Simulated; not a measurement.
The system is FeO2.

```
CELL_PARAMETERS angstrom
1.49585 0.86363 4.92114
-1.49585 0.86363 4.92114
0.00000 -1.72726 4.92114
ATOMIC_POSITIONS crystal
Fe 0.50000 0.50000 0.50000
O 0.23208 0.23208 0.23208
O 0.76792 0.76792 0.76792
```

The cell comes from a database or a generator and needn't be the stable form of this composition.

Base run:

- Program: an electronic-structure code
- Functional: PBEsol
- Potentials or basis: built-in PAW
- Cutoff: 420 eV (not typed: the program's choice for these potentials)
- k mesh: 10 × 10 × 10
- Occupations: fermi-dirac, width 0.05 eV
- Spin: collinear spin, ferromagnetic start
- Starting moments: [3.0, 0.0, 0.0] μB

Its results: band gap on the k mesh none (metal or under the smearing width); pressure -24.6 GPa; net moment 2.00 μB per cell; site moments Fe +1.77; O +0.03 μB; largest force 1.637 eV/Å.

Q: The run is repeated on the same cell with these changes: hubbard terms from none to Fe d U = 4 eV; hubbard projectors from none to ortho-atomic (the default). What comes out?

A: Band gap on the k mesh none (metal or under the smearing width); pressure -5.9 GPa; net moment 4.00 μB per cell; site moments Fe +3.54; O +0.04 μB; largest force 0.419 eV/Å.

Caveats: a cell with one magnetic atom can't hold antiferromagnetic order, which such compounds often take; the PAW data sets come from PBE, with cores solved anew for the run's functional, which leaves a small shift of forces and pressure; semilocal functionals often make such compounds metallic where correlation or magnetic order opens a gap, which also shifts bond lengths (some runs); forces of over 1 eV/Å show positions far from the minimum, so gaps and moduli don't describe the material at rest (some runs); the magnetic or orbital state may not be the lowest (some runs).

Time and hardware: of two timed runs behind this (inputs of 3 atoms), the shorter needed 16 s of wall time and the longer 2.4 min, on 2 threads of Arm Neoverse V2. Launch command: `dft run input.yaml --threads 2 --pin off --max-ram 5632MiB --backend cpu --events-out ev --progress --plain --runs-dir out`. The hosts were shared, so the times are rough. The program was a development build.
